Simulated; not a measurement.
**Y: other elements on the same sites**

These are results of DFT PBE, scalar-relativistic, plane waves, PAW, not measurements. (420 eV cutoff, 15×15×8 k-mesh, Gaussian smearing of 0.10 eV, no spin polarisation)

Reference structure (relaxed):

```cif
data_structure
_symmetry_space_group_name_H-M 'P6_3/mmc'
_symmetry_Int_Tables_number 194
_cell_length_a 3.6565
_cell_length_b 3.6565
_cell_length_c 5.6740
_cell_angle_alpha 90.000
_cell_angle_beta 90.000
_cell_angle_gamma 120.000
_cell_volume 65.70
loop_
_atom_site_label
_atom_site_type_symbol
_atom_site_symmetry_multiplicity
_atom_site_Wyckoff_symbol
_atom_site_fract_x
_atom_site_fract_y
_atom_site_fract_z
_atom_site_occupancy
Y1 Y 2 c 0.33333 0.66667 0.25000 1
```

Each substitution replaces an element on all its sites; cell and atoms are then relaxed within the symmetry of the start. The crystals needn't be the stable forms of their compositions. Lengths are those of the primitive cell. Mesh and smearing follow each crystal's size and gap, and collinear spin was kept, from parallel moments, in Fe alone; the others ran without spin polarisation.

Energies of formation count from the elements' standard states in the same functional (gases as molecules, bromine and mercury as crystals, carbon as graphite, phosphorus as black phosphorus), at zero temperature and without zero-point motion.

Spin-orbit coupling is left out, which matters for the bands and energies of heavy elements.

```
formula V (Å³/atom) a (Å) b (Å) c (Å) gap (eV) space group  ΔH_f (eV/atom) moment (μB/cell)
      Y        32.85  3.656  3.656  5.674     metal P6_3/mmc (194)           0.001              0.00
```

Q: After Y→Ga, what comes out?

A: Ga: the volume per atom goes down by 13.75 Å³ to 19.10 Å³ (-41.9 %), it is a metal, the formation energy is 0.029 eV/atom against 0.001 before, space group P6_3/mmc (194).

Q: Predict the relaxed crystal after Y→Sb.

A: Sb: the volume per atom drops by 5.41 Å³ to 27.44 Å³ (-16.5 %), it is a metal, the formation energy is 0.276 eV/atom against 0.001 before, space group P6_3/mmc (194).

Q: What does Y→In do to the volume, the gap and the stability?

A: In: the volume per atom decreases by 5.13 Å³ to 27.72 Å³ (-15.6 %), it is a metal, the formation energy is 0.004 eV/atom against 0.001 before, space group P6_3/mmc (194).

Q: Predict the relaxed crystal after Y→Zr.

A: Zr: the volume per atom drops by 9.45 Å³ to 23.40 Å³ (-28.8 %), it is a metal, the formation energy is -0.001 eV/atom against 0.001 before, space group P6_3/mmc (194).

Q: Predict the relaxed crystal after Y→Sc.

A: Sc: the volume per atom falls by 8.20 Å³ to 24.65 Å³ (-25.0 %), it is a metal, the formation energy is 0.002 eV/atom against 0.001 before, space group P6_3/mmc (194).

Q: Predict the relaxed crystal after Y→Fe.

A: Fe: the volume per atom falls by 20.78 Å³ to 12.07 Å³ (-63.3 %), it is a metal, the formation energy is 0.204 eV/atom against 0.001 before, space group P6_3/mmc (194), moment 5.17 μB a cell.

Timing: 14 of the runs behind this took 6.3 to 48 s of wall time each (median 17 s), on one thread of Arm Neoverse V1 or Intel Xeon 6975P-C (Granite Rapids), where recorded. Launch command of the longest: `dft run input.yaml --threads 1 --pin off --max-ram 2560MiB --backend cpu --events-out ev --progress --plain --runs-dir out`. Some hosts were shared, so the times are rough. The program was a development build.
